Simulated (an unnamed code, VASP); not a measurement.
## One calculation of GaAs, two programs

```
As Ga
1.0
     3.99359    0.00000    0.00000
    -1.99680    3.45855    0.00000
     0.00000    0.00000    6.58611
As Ga
2 2
Direct
  0.66667 0.33333 0.87402
  0.33333 0.66667 0.37402
  0.66667 0.33333 0.49998
  0.33333 0.66667 0.99998
```

Measurements of this composition are mostly on another form, of space group No. 216.

Alike in both runs: task relaxation of cell and atoms; functional PBE; k mesh 8 × 8 × 4; occupations fermi-dirac, width 0.05 eV; no spin polarisation.

|  | VASP | unnamed code |
| --- | --- | --- |
| version | VASP 6.6.1 | unnamed code |
| potentials or method | VASP PAW PBE potentials, release 64 (As, Ga) | unnamed-code PAW |
| plane-wave cutoff (eV) | 580 | 420 |
| valence electrons in the cell | 16 | 56 |

|  | VASP | unnamed code | unnamed code less VASP |
| --- | --- | --- | --- |
| gap on the k mesh at the Fermi level, each at its own relaxed structure (eV) | 0.16 | 0.18 | +0.015 |
| relaxed volume (Å³/atom) | 23.90 | 23.69 | -0.217 |
| relaxed cell length with the largest relative difference (Å) | 6.693 | 6.672 | -0.0208 |
| energy change over the relaxation (meV/atom) | -12 | -8 | +4.1 |

The two sets of potentials don't hold the same shells in valence.

Caveats: the plane-wave basis is chosen anew once the cell has moved, so the energies of steps on either side of that aren't comparable (unnamed code). A hybrid or GW would open this gap; PBE tends to underestimate it.

Cost of the runs:

- unnamed code: 35 s of wall time on 2 threads of an Intel Xeon at 2.5 GHz (Skylake/Cascade Lake), started by `dft run input.yaml --threads 2 --pin off --max-ram 5632MiB --backend cpu --events-out ev --progress --plain --runs-dir out`.

Each time is that of a single run on a shared host, so it is rough. The unnamed code's time covers its whole relaxation, of 4 steps. The unnamed code was a development build.
